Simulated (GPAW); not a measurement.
A run of GPAW 26.7.0 is set up as follows.

The input run.py:

```python
from ase import Atoms
from ase.calculators.mixing import SumCalculator
from ase.filters import FrechetCellFilter
from ase.io import write
from ase.optimize import BFGS
from dftd3.ase import DFTD3
from gpaw import GPAW, PW, setup_paths

setup_paths.insert(0, '.')

atoms = Atoms(['Sn'],
              cell=[[-1.726539, 1.775547, 2.338342],
                    [1.726539, -1.775547, 2.338342],
                    [1.726539, 1.775547, -2.338342]],
              scaled_positions=[[0.0, 0.0, 0.0]],
              pbc=True)

calc = GPAW(mode=PW(600),
            xc='PBEsol',
            kpts={'size': (8, 8, 8), 'gamma': True},
            occupations={'name': 'fermi-dirac', 'width': 0.05},
            nbands=14,
            convergence={'density': 1e-05, 'forces': 0.0001},
            maxiter=150,
            txt='gpaw.txt')
atoms.calc = SumCalculator([calc, DFTD3(method='pbesol', damping='d3bj')])
opt = BFGS(FrechetCellFilter(atoms), trajectory='relax.traj', logfile='-')
done = opt.run(fmax=0.02, steps=60)
calc.write('gs.gpw')
write('result.traj', atoms)
print('Converged:', done)
print('Cell:', atoms.cell.cellpar().round(4))
print('Volume:', round(atoms.get_volume(), 4))
print(atoms.get_scaled_positions().round(5))
```

Potentials or basis: PAW data sets generated in the run's folder for this functional, pw.

Run with:

```sh
$ gpaw-setup -f PBEsol Sn
$ OMP_NUM_THREADS=1 python run.py
```

(1) Predict the space group after relaxing (to 0.05 Å).

(2) Predict the band gap on the k mesh.

Results:

(1) Immm (No. 71).

(2) none (metal or under the smearing width).

Caveat: the real-space grid changes only in steps as the cell moves.

Timing: the PBEsol+D3(BJ) cell relaxation behind this needed 3 min (wall time) on one thread of Arm Neoverse V2. The host was shared with other jobs.
